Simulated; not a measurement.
# Symmetry broken, then relaxed in SiO2

Level of theory: DFT LDA, scalar-relativistic, plane waves, PAW. Cutoff 420 eV, Γ-centred 6×4×6 k-points, Gaussian smearing of 0.05 eV. No spin polarisation. Energies are free energies at this smearing, counted from the undisturbed cell; pressure is positive in compression.

Zero of the scan (relaxed at this level; this form isn't the usual structure):

```
CELL_PARAMETERS angstrom
4.04653 0.00000 0.00000
0.00000 4.99935 0.00000
0.00000 0.00000 4.46237
ATOMIC_POSITIONS crystal
Si 0.50000 0.34773 0.75000
Si 0.00000 0.15227 0.25000
Si 0.50000 0.65227 0.25000
Si 0.00000 0.84773 0.75000
O 0.26822 0.61716 0.58042
O 0.76822 0.88284 0.41958
O 0.23178 0.88284 0.08042
O 0.73178 0.61716 0.91958
O 0.26822 0.38284 0.08042
O 0.76822 0.11716 0.91958
O 0.23178 0.11716 0.58042
O 0.73178 0.38284 0.41958
```

The atoms are displaced (Å, in the unstrained cell):

| atom | ux | uy | uz |
| --- | --- | --- | --- |
| Si1 | -0.034 | 0.162 | 0.123 |
| Si2 | 0.054 | 0.233 | 0.155 |
| Si3 | 0.126 | -0.137 | -0.298 |
| Si4 | -0.146 | -0.024 | 0.042 |
| O5 | -0.011 | -0.004 | -0.147 |
| O6 | -0.136 | 0.022 | 0.173 |
| O7 | -0.088 | -0.184 | 0.164 |
| O8 | -0.038 | 0.304 | -0.117 |
| O9 | -0.055 | -0.248 | 0.034 |
| O10 | 0.110 | -0.036 | -0.168 |
| O11 | 0.248 | -0.152 | 0.093 |
| O12 | -0.030 | 0.064 | -0.054 |

The cell is strained by (-0.0032, -0.0089, -0.0008, 0.0068, 0.0040, -0.0272) (xx, yy, zz, yz, xz, xy; engineering shear). Cell and atoms are then relaxed.

Does the relaxation return to the undisturbed structure?

Yes (up to a choice of domain or origin): same space group and volume, and an energy 0.0 meV/atom from it. The disturbance itself cost 1027.7 meV/atom. The final space group reads Pbcn (tolerance 0.05 Å) and the volume changes by -0.01 %.

Final structure:

```xyz
12
Lattice="4.0465 -0.0001 0.0000 -0.0001 4.9990 0.0001 0.0000 0.0000 4.4622" Properties=species:S:1:pos:R:3 pbc="T T T"
Si    2.0233    1.7382    3.3467
Si    4.0465    0.7612    1.1156
Si    2.0232    3.2608    1.1156
Si   -0.0001    4.2378    3.3467
O     1.0854    3.0852    2.5899
O     3.1087    4.4133    1.8723
O     0.9377    4.4134    0.3589
O     2.9610    3.0852    4.1034
O     1.0855    1.9138    0.3588
O     3.1088    0.5856    4.1034
O     0.9378    0.5857    2.5899
O     2.9610    1.9138    1.8723
```

The relaxation, step by step (energy from the first step; small jumps at an unchanged geometry come where the plane waves are selected anew for the new cell):

| step | ΔE (meV/atom) | largest force component (eV/Å) | pressure (GPa) |
| --- | --- | --- | --- |
| 1 | 0.0 | 16.340 | 36.62 |
| 2 | -584.2 | 8.541 | 9.84 |
| 3 | -977.2 | 2.598 | 17.64 |
| 4 | -1026.0 | 0.109 | -1.19 |
| 5 | -1026.5 | 0.039 | 0.18 |
| 6 | -1026.5 | 0.005 | -0.01 |
| 7 | -1027.7 | 0.005 | 0.31 |
| 8 | -1027.6 | 0.001 | 0.02 |
| 9 | -1027.7 | 0.001 | 0.02 |

Frames along the relaxation (Å, eV/Å):

```xyz
12
Lattice="4.034 -0.055 0.008 -0.068 4.955 0.017 0.009 0.015 4.459" Properties=species:S:1:pos:R:3:forces:R:3 pbc="T T T" step=1
Si    1.964    1.868    3.478   -1.661   -7.217   -9.300
Si    0.043    0.989    1.273   -4.817  -10.979    6.509
Si    2.102    3.070    0.832   -5.551    7.242   14.598
Si   -0.196    4.190    3.400   16.340   10.054   -9.066
O     1.033    3.048    2.454   -0.489   -3.092    4.164
O     2.907    4.363    2.064    2.525   -0.009   -5.517
O     0.790    4.182    0.538    0.590   -0.836   -3.389
O     2.875    3.333    4.001   -9.623  -14.592    4.991
O     1.005    1.638    0.400    8.446    7.641   -6.356
O     3.209    0.514    3.940   -2.715    7.369    5.114
O     1.181    0.423    2.685   -3.809    4.034   -0.882
O     2.899    1.927    1.829    0.762    0.385   -0.865
12
Lattice="4.156 -0.017 0.025 -0.024 4.916 -0.002 0.028 -0.001 4.491" Properties=species:S:1:pos:R:3:forces:R:3 pbc="T T T" step=2
Si    2.048    1.806    3.451   -0.577   -4.251   -5.166
Si    0.078    0.929    1.254   -2.358   -7.361    2.423
Si    2.170    3.094    0.937   -3.831    4.899    8.541
Si   -0.135    4.176    3.398    8.190    4.044   -3.749
O     1.077    2.970    2.560    0.429   -0.995    1.497
O     3.140    4.356    2.007    0.611   -0.008   -3.008
O     0.865    4.140    0.454    0.152    0.478   -1.523
O     2.988    3.271    4.073   -3.805   -8.045    1.491
O     1.107    1.660    0.377    4.694    5.027   -2.457
O     3.316    0.603    4.039   -1.822    3.874    2.948
O     1.120    0.490    2.671   -1.803    1.663   -0.948
O     3.029    1.903    1.839    0.121    0.674   -0.048
12
Lattice="3.986 0.007 -0.004 0.009 4.929 0.018 -0.004 0.016 4.400" Properties=species:S:1:pos:R:3:forces:R:3 pbc="T T T" step=3
Si    1.957    1.757    3.328    0.323   -1.123   -1.546
Si    0.023    0.786    1.123   -0.676   -2.019    0.342
Si    2.045    3.213    1.065   -1.250    0.831    2.175
Si   -0.048    4.186    3.330    2.383    1.316   -1.175
O     1.059    3.039    2.546   -0.041   -0.140    0.480
O     3.045    4.374    1.877    0.179    0.073   -0.708
O     0.919    4.316    0.387    0.039    0.180   -0.341
O     2.922    3.135    4.037   -1.136   -2.598    0.470
O     1.067    1.824    0.379    1.112    2.036   -0.809
O     3.072    0.614    4.020   -0.342    0.718    0.764
O     0.967    0.556    2.562   -0.590    0.411    0.016
O     2.928    1.904    1.831   -0.001    0.315    0.331
12
Lattice="4.045 -0.003 0.003 -0.004 5.008 0.009 0.003 0.008 4.463" Properties=species:S:1:pos:R:3:forces:R:3 pbc="T T T" step=4
Si    2.023    1.746    3.351    0.019    0.016    0.050
Si    0.000    0.762    1.117   -0.021    0.055   -0.021
Si    2.021    3.265    1.123    0.001    0.035   -0.025
Si   -0.001    4.253    3.355    0.014   -0.030    0.026
O     1.081    3.093    2.600    0.089    0.005   -0.066
O     3.101    4.425    1.882    0.100   -0.030    0.039
O     0.938    4.423    0.370   -0.079   -0.030   -0.057
O     2.965    3.093    4.110   -0.084    0.056    0.032
O     1.080    1.920    0.364    0.084   -0.065   -0.034
O     3.107    0.591    4.105    0.072    0.007    0.046
O     0.943    0.589    2.593   -0.109    0.007   -0.048
O     2.964    1.921    1.875   -0.087   -0.025    0.057
12
Lattice="4.045 -0.002 0.001 -0.003 4.996 0.001 0.001 0.001 4.462" Properties=species:S:1:pos:R:3:forces:R:3 pbc="T T T" step=6
Si    2.023    1.737    3.347    0.003   -0.001   -0.004
Si   -0.001    0.761    1.116   -0.002   -0.004   -0.004
Si    2.020    3.258    1.116    0.000    0.005    0.004
Si   -0.001    4.236    3.347   -0.001    0.000    0.003
O     1.084    3.083    2.591    0.003   -0.004   -0.001
O     3.105    4.410    1.873    0.001    0.000   -0.001
O     0.935    4.411    0.360    0.001   -0.004   -0.001
O     2.959    3.083    4.104   -0.002    0.001    0.001
O     1.084    1.913    0.359    0.000   -0.003    0.000
O     3.108    0.584    4.104   -0.003    0.004   -0.001
O     0.938    0.585    2.590    0.002    0.001    0.003
O     2.959    1.912    1.873   -0.002    0.003    0.001
12
Lattice="4.045 -0.002 0.001 -0.003 4.996 0.001 0.001 0.001 4.462" Properties=species:S:1:pos:R:3:forces:R:3 pbc="T T T" step=7
Si    2.023    1.737    3.347    0.003    0.000   -0.003
Si   -0.001    0.761    1.116   -0.002   -0.004   -0.003
Si    2.020    3.258    1.116    0.000    0.005    0.003
Si   -0.001    4.236    3.347   -0.001    0.000    0.003
O     1.084    3.083    2.591    0.002   -0.004    0.000
O     3.105    4.410    1.873    0.000   -0.001    0.000
O     0.935    4.411    0.360    0.002   -0.003   -0.001
O     2.959    3.083    4.104   -0.002    0.001    0.002
O     1.084    1.913    0.359    0.000   -0.003   -0.001
O     3.108    0.584    4.104   -0.004    0.004   -0.002
O     0.938    0.585    2.590    0.003    0.002    0.002
O     2.959    1.912    1.873   -0.001    0.003    0.000
12
Lattice="4.047 0.000 0.000 0.000 4.999 0.000 0.000 0.000 4.462" Properties=species:S:1:pos:R:3:forces:R:3 pbc="T T T" step=8
Si    2.023    1.738    3.347    0.000   -0.001    0.000
Si    0.000    0.761    1.116    0.000    0.001   -0.001
Si    2.023    3.261    1.116    0.000    0.001    0.000
Si    0.000    4.238    3.347    0.000   -0.001    0.000
O     1.085    3.085    2.590    0.000    0.000    0.000
O     3.109    4.413    1.872    0.000    0.000    0.000
O     0.938    4.413    0.359    0.000    0.000    0.000
O     2.961    3.085    4.103    0.000    0.000   -0.001
O     1.085    1.914    0.359    0.000    0.000    0.000
O     3.109    0.586    4.103    0.000    0.000    0.000
O     0.938    0.586    2.590    0.000    0.000    0.000
O     2.961    1.914    1.872    0.000    0.000    0.000
12
Lattice="4.047 0.000 0.000 0.000 4.999 0.000 0.000 0.000 4.462" Properties=species:S:1:pos:R:3:forces:R:3 pbc="T T T" step=9
Si    2.023    1.738    3.347    0.000   -0.001    0.000
Si    0.000    0.761    1.116    0.000    0.001   -0.001
Si    2.023    3.261    1.116    0.000    0.001    0.000
Si    0.000    4.238    3.347    0.000   -0.001    0.000
O     1.085    3.085    2.590    0.000    0.000    0.000
O     3.109    4.413    1.872    0.000    0.000    0.000
O     0.938    4.413    0.359    0.000    0.000    0.000
O     2.961    3.085    4.103    0.000    0.000   -0.001
O     1.085    1.914    0.359    0.000    0.000    0.000
O     3.109    0.586    4.103    0.000    0.000    0.000
O     0.938    0.586    2.590    0.000    0.000    0.000
O     2.961    1.914    1.872    0.000    0.000    0.000
```

Cost: 3 runs of about 6.2 core-minutes in all, on Arm Neoverse V2 (shared hosts).